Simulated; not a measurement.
LaOs₂

```
CELL_PARAMETERS angstrom
0.00000 3.86800 3.86800
3.86800 0.00000 3.86800
3.86800 3.86800 0.00000
ATOMIC_POSITIONS crystal
La 0.50000 0.50000 0.50000
La 0.75000 0.75000 0.75000
Os 0.12500 0.12500 0.12500
Os 0.62500 0.12500 0.12500
Os 0.12500 0.12500 0.62500
Os 0.12500 0.62500 0.12500
```

Atoms are numbered in the order listed.

The cell is COD entry 1537874, as deposited and not checked against the literature; nothing was relaxed.

No spin–orbit coupling, which matters for the heavy atoms here.

Levels of theory: DFT, PBE, all-electron LAPW, scalar-relativistic; DFT, PBE, PAW with the program's default frozen-core files, scalar-relativistic.

For LAPW: a Γ-centred 7×7×7 k mesh, Fermi–Dirac smearing of 0.03 eV, basis error target 0.5 meV/atom, no spin polarisation. PAW takes a cutoff of 420 eV at this cell. The runs share mesh, smearing and spin set-up. Values come from LAPW unless marked.

- Density of states at the Fermi level (0.2 eV bin): 7.19 states/eV per cell
- Band gap: none: bands cross the Fermi level, a metal
- Löwdin charges (with 0.48 e of the cell spilling out of the atomic basis, so their sizes and signs hang on that basis): La1 -0.19, Os3 0.22 e
- Volume per atom: 19.29 Å³

(1) Predict this quantity. Pressure at this cell.

(2) Bader charges (from the PAW run): what does the calculation give?

Answers

(1) 12.3 kbar.

(2) La1 +1.33, Os3 -0.66 e.

Of two timed runs behind this (inputs of 6 atoms), the shorter took 22 s of wall time and the longer 90 s, on 2 threads (processor not recorded). The program was a development build.
